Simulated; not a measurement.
**NaBH4: a ladder of calculations**

Cell of run 1: a computed structure from the Materials Project (it need not be an observed phase).

Space group P-42_1c (No. 114); a = 4.3191, c = 5.7569 Å.

```csv
site,Wyckoff,site symmetry,x,y,z
Na,2a,-4..,0.5000,0.5000,0.5000
B,2b,-4..,0.5000,0.5000,0.0000
H,8e,1,0.2695,0.5190,0.8784
```

One atom of each set is listed.

All runs are DFT with the program (plane waves and PAW, scalar-relativistic unless spin–orbit coupling is named, Γ-centred meshes, Fermi–Dirac smearing where given) in this cell.

Run 1: PBE, atoms as given; 420 eV, 7×7×5 k-points, smearing 0.02 eV.
Run 2: r2SCAN, atoms as given; 500 eV, 7×7×5 k-points, smearing 0.02 eV.
Run 3: PBE, atoms as given; 550 eV, 7×7×5 k-points, smearing 0.02 eV.

Task: What does each run give, and what moves the gradients most?

Result: 

| run | Na V_zz (η) | H V_zz (η) |
| --- | --- | --- |
| 1 | -0.48 (0.00) | 1.79 (0.03) |
| 2 | -0.52 (0.00) | 1.79 (0.03) |
| 3 | -0.48 (0.00) | 1.78 (0.03) |

V_zz in 10²¹ V/m²; 2 of the 3 sets of like atoms are followed. Against run 1, the gradient tensors on these sites move by at most 0.04 in run 2 (Na), 0.01 in run 3. Taken one at a time, the functional (r2SCAN with its higher cutoff) moves the tensors on these sites by up to 0.04 (largest principal value of the change, on Na), the cutoff by 0.01.

The lattice is static: at room temperature BH₄ may turn and average the couplings of its hydrogen.

Run times: 3 timed runs behind this (inputs of 12 atoms) needed 10 to 23 s of wall time each, on one thread of Arm Neoverse V1. Launch command: `dft run input.yaml --threads 1 --pin off --max-ram 2560MiB --backend cpu --events-out ev --progress --plain --runs-dir out`. The hosts were shared with other jobs. The program was a development build.
